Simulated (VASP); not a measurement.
A calculation with VASP 6.6.1 of TiTeSe (ASE script, structure from a POSCAR):

Contents of run.py:

```python
from ase.calculators.vasp import Vasp
from ase.dft.bandgap import bandgap
from ase.io import read

atoms = read('POSCAR')
calc = Vasp(
    directory='calc',
    xc='rpbe',
    pp='PBE',
    setups='recommended',
    pp_version='54',
    prec='Accurate',
    encut=520,
    ediff=1e-07,
    ismear=0,
    sigma=0.05,
    lreal=False,
    lasph=True,
    nelm=80,
    algo='Normal',
    isif=2,
    lwave=False,
    lcharg=False,
    kpts=[8, 8, 4],
    gamma=True,
)
atoms.calc = calc

print('energy (eV):', atoms.get_potential_energy())
print('free energy (eV):', atoms.get_potential_energy(force_consistent=True))
print('forces (eV/A):')
print(atoms.get_forces())
print('stress (eV/A^3, Voigt):', atoms.get_stress())
print('Fermi level (eV):', calc.get_fermi_level())
gap, top, bottom = bandgap(calc)
print('band gap (eV):', gap, 'from (spin, k, band)', top, 'to', bottom)
```

POSCAR

```
TiTeSe
1.0
    3.6851279116      0.0000000000      0.0000000000
   -1.8425639558      3.1914143876      0.0000000000
    0.0000000000      0.0000000000      6.6347506049
Te Se Ti
1 1 1
Direct
    0.6666666667      0.3333333333      0.2516679400
    0.3333333333      0.6666666667      0.7696176800
    0.0000000000      0.0000000000      0.9787153900
```

Potentials or basis: VASP PAW PBE potentials, release 54 (Te, Se, Ti_sv).

Launch:

```bash
$ python run.py
```

The cell comes from a database or a generator and needn't be the stable form of this composition.

Write the same calculation in another form: native input, structure from a POSCAR.

As run:

File INCAR:

```
ALGO     = Normal         # electronic algorithm
EDIFF    = 1E-6           # SCF threshold, eV
ENCUT    = 520            # plane-wave cutoff, eV
GGA      = RP             # functional
ISIF     = 2              # what is computed and relaxed
ISMEAR   = 0              # smearing method
LASPH    = True           # aspherical terms in the spheres
LCHARG   = True           # write CHGCAR
LELF     = True           # ELF
LREAL    = False          # projectors in reciprocal space
LVHAR    = True         
LWAVE    = False          # write WAVECAR
NELM     = 80             # most SCF steps
PREC     = Accurate       # precision mode
SIGMA    = 0.05           # smearing width, eV
```

Contents of KPOINTS:

```
k-points
0
Gamma
  8 8 4
```

File POSCAR:

```
TiTeSe
1.0
    3.6851279116      0.0000000000      0.0000000000
   -1.8425639558      3.1914143876      0.0000000000
    0.0000000000      0.0000000000      6.6347506049
Te Se Ti
1 1 1
Cartesian
    1.8425639560      1.0638047958      1.6697540171
   -0.0000000002      2.1276095918      5.1062213679
    0.0000000000      0.0000000000      6.4935325258
```

Potentials or basis: VASP PAW PBE potentials, release 54 (Te, Se, Ti_sv).

Command:

```console
$ cat potpaw_PBE.54/Te/POTCAR potpaw_PBE.54/Se/POTCAR potpaw_PBE.54/Ti_sv/POTCAR > POTCAR
$ mpirun -np 1 vasp_std > vasp.out
```

Both were run:

|  | ASE script, structure from a POSCAR | native input, structure from a POSCAR |
| --- | --- | --- |
| Pressure | 2.5 GPa | 2.5 GPa |
| Largest force | 0.264 eV/Å | 0.264 eV/Å |
| Band gap on the k mesh | none (metal or under the smearing width) | none (metal or under the smearing width) |

Keys that steer only the numerical path or the files written may differ.

Caveat: the PAW data sets were made with another functional, which shifts forces and pressure a little; this functional lacks dispersion, which binds the layers, so the pressure and a relaxed spacing across them are unreliable.

Of two timed runs behind this (RPBE single point; inputs of 3 atoms), the shorter needed 47 s of wall time and the longer 54 s, on one MPI rank of Intel Xeon Platinum 8259CL (Skylake/Cascade Lake). The hosts were shared with other jobs.
